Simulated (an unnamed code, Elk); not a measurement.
## Volume dependence in TlF by APW+lo

```xyz
2
Lattice="0.0000 2.7475 3.0400 2.5900 0.0000 3.0400 2.5900 2.7475 0.0000" Properties=species:S:1:pos:R:3 pbc="T T T"
Tl    0.0000    0.0000    0.0000
F     2.5900    2.7475    3.0400
```

Atoms are numbered in the order listed.

Conventional cell: a = 5.180 Å, b = 5.495 Å, c = 6.080 Å, α = 90.00°, β = 90.00°, γ = 90.00°. Tl (atom 1) has 4 F at 2.59 to 2.75 Å as nearest neighbours. F (atom 2) has 4 Tl at 2.59 to 2.75 Å as nearest neighbours.

The cell comes from COD entry 1010462, which wasn't checked; take it as a given geometry. It is an old determination, and later ones may differ.

Spin–orbit coupling is left out, though it moves levels of the heavy atoms by tenths of an eV or more.

Method: DFT, PBE, all-electron APW+lo, Dirac cores, scalar-relativistic bands (Elk 11.2.3 with local patches).

The runs use a Γ-centred 8×8×8 k mesh, Fermi–Dirac smearing of 0.0272 eV, R·Kmax = 8 on the mean sphere radius, lmax = 10, no spin polarisation; the unnamed code's LAPW agrees with Elk's plain run of this crystal within 0.15 eV in the gap (where the two part, Elk's levels and gaps are left out).

Sphere radii are held at Tl 2.63, F 1.88 bohr in all runs.

| run | gap on the k mesh (eV) | sphere charge Tl1 (e) | Vzz Tl1 (10²¹ V/m²) | sphere charge F2 (e) | Vzz F2 (10²¹ V/m²) |
| --- | --- | --- | --- | --- | --- |
| V/V(cell) = 0.96 | 1.79 | 79.144 | ? | 8.775 | -0.12 |
| V/V(cell) = 0.98 | 1.87 | 79.136 | 13.85 | 8.771 | ? |
| V/V(cell) = 1 | 1.94 | 79.128 | 13.49 | 8.766 | -0.21 |
| V/V(cell) = 1.02 | 2.02 | 79.121 | 13.15 | 8.762 | ? |
| V/V(cell) = 1.04 | 2.08 | 79.114 | 12.83 | 8.759 | -0.29 |

**Question.** Fill in "Vzz Tl1 (10²¹ V/m²)" for the row "V/V(cell) = 0.96".

**Answer.** 14.22.

**Question.** What belongs in the row "V/V(cell) = 0.98", column "Vzz F2 (10²¹ V/m²)"?

**Answer.** -0.16.

**Question.** Give the missing entry: row "V/V(cell) = 1.02", column "Vzz F2 (10²¹ V/m²)".

**Answer.** -0.25.

Wall times with 2 atoms in the input: unnamed code, 46 s, on one thread of Intel Xeon Platinum 8259CL (Skylake/Cascade Lake), where recorded. The times give a sense of scale. Some hosts were shared with other jobs. The unnamed code was a development build.
